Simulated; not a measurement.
Input, command and steps of a relaxation.

```yaml
crystal:
  lattice:
    - [5.1181840614, 0.0, 0.0]
    - [-2.5590920307, 4.4324774185, 0.0]
    - [0.0, 0.0, 5.25813718]
  atoms:
    - { symbol: K, position: [0.66666667, 0.33333333, 0.72019821] }
    - { symbol: K, position: [0.33333333, 0.66666667, 0.27980179] }
    - { symbol: Pd, position: [0.0, 0.0, 0.0] }
    - { symbol: C, position: [0.0, 0.0, 0.62019678] }
    - { symbol: C, position: [0.0, 0.0, 0.37980322] }
basis:
  ecutwfc: 420
kpoints:
  mp_grid: { grid: [6, 6, 4] }
hamiltonian:
  xc: pbe
  dispersion: d3bj
scf:
  occupations: { method: gaussian, width: 0.02 }
output:
  forces: true
  stress: true
  eigenvalues: true
relax:
  adjacent_minimum: "off"
  f_tol: 0.02
  max_steps: 70
  cell: { stress_tol: 0.1 }
```

```bash
dft run input.yaml --threads 2 --pin off --max-ram 5120MiB --backend cpu --events-out ev --progress --plain --runs-dir out
```

Computed with DFT PBE+D3(BJ), scalar-relativistic, plane waves, PAW.

Of 4 frames 4 are shown, positions in Å and forces in eV/Å; the SCF threshold varies from step to step. Steps run on the plane waves of an earlier cell, with a Pulay correction in the pressure. The basis is chosen afresh for the last frame, the zero of the energies, and at times for earlier ones too; energy and pressure step there, also at an unchanged geometry.

```xyz
5
Lattice="5.1182 0.0000 0.0000 -2.5591 4.4325 0.0000 0.0000 0.0000 5.2581" Properties=species:S:1:pos:R:3:forces:R:3 pbc="T T T" step=1 free_energy_over_end_meV_per_atom=0.81 pressure_GPa=-0.12
K     2.5591    1.4775    3.7869    0.0000    0.0000   -0.0167
K     0.0000    2.9550    1.4712    0.0000    0.0000    0.0167
Pd    0.0000    0.0000    0.0000    0.0000    0.0000    0.0000
C     0.0000    0.0000    3.2611    0.0000    0.0000    0.2149
C     0.0000    0.0000    1.9971    0.0000    0.0000   -0.2149
5
Lattice="5.0817 0.0000 0.0000 -2.5409 4.4009 0.0000 0.0000 0.0000 5.2653" Properties=species:S:1:pos:R:3:forces:R:3 pbc="T T T" step=2 free_energy_over_end_meV_per_atom=-0.14 pressure_GPa=-0.02
K     2.5409    1.4670    3.7780    0.0000    0.0000    0.0019
K     0.0000    2.9339    1.4873    0.0000    0.0000   -0.0019
Pd    0.0000    0.0000    0.0000    0.0000    0.0000    0.0000
C     0.0000    0.0000    3.2661    0.0000    0.0000   -0.0025
C     0.0000    0.0000    1.9992    0.0000    0.0000    0.0025
5
Lattice="5.0731 0.0000 0.0000 -2.5366 4.3934 0.0000 0.0000 0.0000 5.2679" Properties=species:S:1:pos:R:3:forces:R:3 pbc="T T T" step=3 free_energy_over_end_meV_per_atom=-0.21 pressure_GPa=0.01
K     2.5366    1.4645    3.7816    0.0000    0.0000   -0.0010
K     0.0000    2.9290    1.4863    0.0000    0.0000    0.0010
Pd    0.0000    0.0000    0.0000    0.0000    0.0000    0.0000
C     0.0000    0.0000    3.2675    0.0000    0.0000   -0.0135
C     0.0000    0.0000    2.0004    0.0000    0.0000    0.0135
5
Lattice="5.0731 0.0000 0.0000 -2.5366 4.3934 0.0000 0.0000 0.0000 5.2679" Properties=species:S:1:pos:R:3:forces:R:3 pbc="T T T" step=4 free_energy_over_end_meV_per_atom=0.00 pressure_GPa=0.00
K     2.5366    1.4645    3.7816    0.0000    0.0000   -0.0010
K     0.0000    2.9290    1.4863    0.0000    0.0000    0.0010
Pd    0.0000    0.0000    0.0000    0.0000    0.0000    0.0000
C     0.0000    0.0000    3.2675    0.0000    0.0000   -0.0129
C     0.0000    0.0000    2.0004    0.0000    0.0000    0.0129
```

It took 4.9 s on 2 threads of INTEL(R) XEON(R) PLATINUM 8581C CPU @ 2.30GHz (Emerald Rapids) (shared host), peak memory 0.49 GiB.